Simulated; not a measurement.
Two states of CrCuO₂

```
CELL_PARAMETERS angstrom
1.50050 0.86632 5.75293
-3.00101 1.73264 11.50586
0.00000 -1.73263 5.75293
ATOMIC_POSITIONS crystal
Cu 0.00000 0.00000 0.00000
Cu 0.00000 0.50000 0.00000
O 0.10792 0.05396 0.10792
O 0.10792 0.55396 0.10792
O 0.89208 0.44604 0.89208
O 0.89208 0.94604 0.89208
Cr 0.50000 0.25000 0.50000
Cr 0.50000 0.75000 0.50000
```

Method: PBE, with U_eff = 5.64 eV on Cr d, U_eff = 5.73 eV on Cu d (all-electron-ortho-atomic projectors); PAW, plane waves to 420 eV, 7×4×7 Γ-centred mesh, fermi-dirac occupations (width 0.0116 eV), atoms fixed.

State A: Cr7 up, Cr8 down (collinear spin). State B: Cr7 up, Cr8 up (collinear spin).

**Question.** Compare the two self-consistent states.

**Answer.** State B is lower by 2.4 meV an atom at zero smearing.

| state | free energy (meV/atom) | largest moment in a small sphere (μB) | net moment (μB/cell) | gap on mesh (eV) | pressure (GPa) | largest force (eV/Å) |
| --- | --- | --- | --- | --- | --- | --- |
| A | 2.4 | 2.52 | 0.00 | 2.60 | 4.9 | 0.16 |
| B | 0.0 | 2.55 | 6.00 | 2.28 | 5.0 | 0.23 |

Origin: a database entry at a rescaled volume. Caveats: an odd or shifted mesh can miss the band edges, so this level's true gap may be smaller.

Timing: of two timed runs behind this (inputs of 8 atoms), the shorter took 2.2 min of wall time and the longer 3.3 min, on one thread (processor not recorded). Launch command: `dft run input.yaml --threads 1 --pin off --max-ram 2560MiB --backend cpu --events-out ev --progress --plain --runs-dir out`. The program was a development build.
